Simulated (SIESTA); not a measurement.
Crystal: KMnF3.

```
Mn K F
1.0
     4.18930    0.00000    0.00000
     0.00000    4.18930    0.00000
     0.00000    0.00000    4.18930
Mn K F
1 1 3
Direct
  0.00000 0.00000 0.00000
  0.50000 0.50000 0.50000
  0.00000 0.00000 0.50000
  0.00000 0.50000 0.00000
  0.50000 0.00000 0.00000
```

Base run:

| Quantity | Value |
| --- | --- |
| Program | SIESTA 5.4.2 |
| Functional | LDA |
| Potentials or basis | PseudoDojo 0.4 standard (LDA files) |
| Basis | DZP (energy shift 0.003 Ry; two zetas on semicore shells; d shell added on K) |
| Grid cutoff | 800 Ry |
| Energy shift | 0.003 Ry |
| k mesh | 6 × 6 × 6 |
| Occupations | fermi-dirac, width 0.05 eV |
| Spin | collinear spin, ferromagnetic start |
| Starting moments | [4.0, 0.0, 0.0, 0.0, 0.0] μB |

Its results: band gap on the k mesh 1.14 eV, indirect (least direct gap 1.71 eV); pressure -4.9 GPa; net moment 5.00 μB per cell; site moments Mn +4.81; K -0.02; F +0.07 μB.

Q: The run is repeated on the same cell with these changes: functional from LDA to PBEsol; potentials or basis from PseudoDojo 0.4 standard (LDA files) to PseudoDojo 0.4 standard (PBEsol files). What comes out?

A: Band gap on the k mesh 1.34 eV, indirect (least direct gap 2.08 eV); pressure -0.6 GPa; net moment 5.00 μB per cell; site moments Mn +4.86; K -0.02; F +0.06 μB.

Caveats: short orbitals over semicore shells can move pressures by several GPa; the basis of atomic orbitals isn't converged, which shifts pressures, moduli and gaps; a cell with one magnetic atom can't hold antiferromagnetic order, which such compounds often take.

Not every run made on this cell is shown here.

Wall times with 5 atoms in the input: LDA band structure, 2.3 min; PBEsol band structure, 2.3 min. They ran on one thread of Arm Neoverse V1. Launch command: `siesta < KMnF3.fdf > KMnF3.out 2>&1`. Each time covers all that its run computed. The hosts were shared with other jobs.
